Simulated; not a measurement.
Here is a calculation.

Contents of input.yaml:

```yaml
crystal:
  lattice:
    - [2.9225578915, 0.0, 0.0]
    - [-1.4612789458, 2.5310093781, 0.0]
    - [0.0, 0.0, 7.76139633]
  atoms:
    - { symbol: W, position: [0.6666666667, 0.3333333333, 0.25] }
    - { symbol: W, position: [0.3333333333, 0.6666666667, 0.75] }
    - { symbol: "N", position: [0.0, 0.0, 0.5904091] }
    - { symbol: "N", position: [0.0, 0.0, 0.4095909] }
    - { symbol: "N", position: [0.0, 0.0, 0.0904091] }
    - { symbol: "N", position: [0.0, 0.0, 0.9095909] }
hamiltonian:
  xc: pbe
  pseudopotentials: { kind: paw }
kpoints:
  mp_grid: { grid: [10, 10, 4] }
scf:
  occupations: { method: fermi_dirac, width: 0.05 }
output:
  forces: true
  stress: true
  eigenvalues: true
  write_density: true
  write_potential: true
  elf: true
  volumetric_format: npy
```

Potentials or basis: built-in PAW.

Command:

```console
$ dft run input.yaml --threads 2 --pin off --max-ram 5120MiB --backend cpu --events-out ev --progress --plain --runs-dir out
```

(1) Estimate the largest force.

(2) Estimate the band gap on the k mesh.

(3) What does it give for the pressure?

Answers

(1) 0.053 eV/Å.

(2) 1.55 eV, indirect (least direct gap 1.89 eV).

(3) 3.4 GPa.

Caveat: the pressure holds a Pulay correction of +0.7 GPa for the finite cutoff; spin-orbit coupling is left out, which moves the levels of the heavy elements.

Cost: the PBE single point behind this (6 atoms in its input) took 1.6 s of wall time on 2 threads of Intel Xeon 6975P-C (Granite Rapids), with a peak memory of 0.42 GiB. The host was shared, and the program was a development build.
